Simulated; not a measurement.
Runs of the program on TlBr. It takes space group Fm-3m (No. 225, cubic). Conventional cell: a = 6.684 Å, b = 6.684 Å, c = 6.684 Å, α = 90.00°, β = 90.00°, γ = 90.00°. Around Tl (site symmetry m-3m) lie 6 Br at 3.34 Å. Br (site symmetry m-3m) has 6 Tl at 3.34 Å as nearest neighbours. The cell comes from a database or a generator and needn't be the stable form of this composition.

```tsv
task	level	potentials or basis	spin	cell	k mesh	cutoff (eV)	smearing	driver	atoms under strain	other keys	gap on the mesh (eV)	pressure (GPa)	moment (μB)
density of states	r2SCAN+rVV10	built-in PAW small core	off	volume scaled by 0.8	7 × 7 × 7	500	fixed	chain	-	scf.eigensolver.kind = davidson; basis.precision = f64	(a)	6.4	-
single point	PBE+D4	JTH PAW LDA	collinear, ferromagnetic start	as given	7 × 7 × 7	1800	gaussian 0.1 eV	chain	-	-	2.43	-0.2	0.00
single point	PBE+D4	JTH PAW LDA	collinear, ferromagnetic start	as given	7 × 7 × 7	1800	gaussian 0.1 eV	-	-	-	2.43	-0.2	0.00
elastic constants	PBEsol+D3(BJ)+ATM	NC or PseudoDojo by element	off	as given	6 × 6 × 6	844	fixed	chain	clamped	-	2.06	-0.4	-
```

Q: Fill in the values left out.

A: (a) 1.87.

Caveats: spin-orbit coupling is left out, which as a rule narrows the gap of such compounds by several tenths of an eV; odd divisions of the mesh miss points on the zone boundary, where band edges often lie, so the gap on the mesh can be too wide (some runs); the PAW data sets were made with another functional, which shifts forces and pressure a little (some runs); the starting moments weren't kept (some runs).

A k mesh can miss the band edges, and the runs leave out spin-orbit coupling on Br, Tl.

Time and hardware: 4 timed runs behind this (inputs of 2 atoms) needed 5.2 to 14 s of wall time each, on 2 threads of Arm Neoverse V2. The hosts were shared, so the times are rough. The program was a development build.
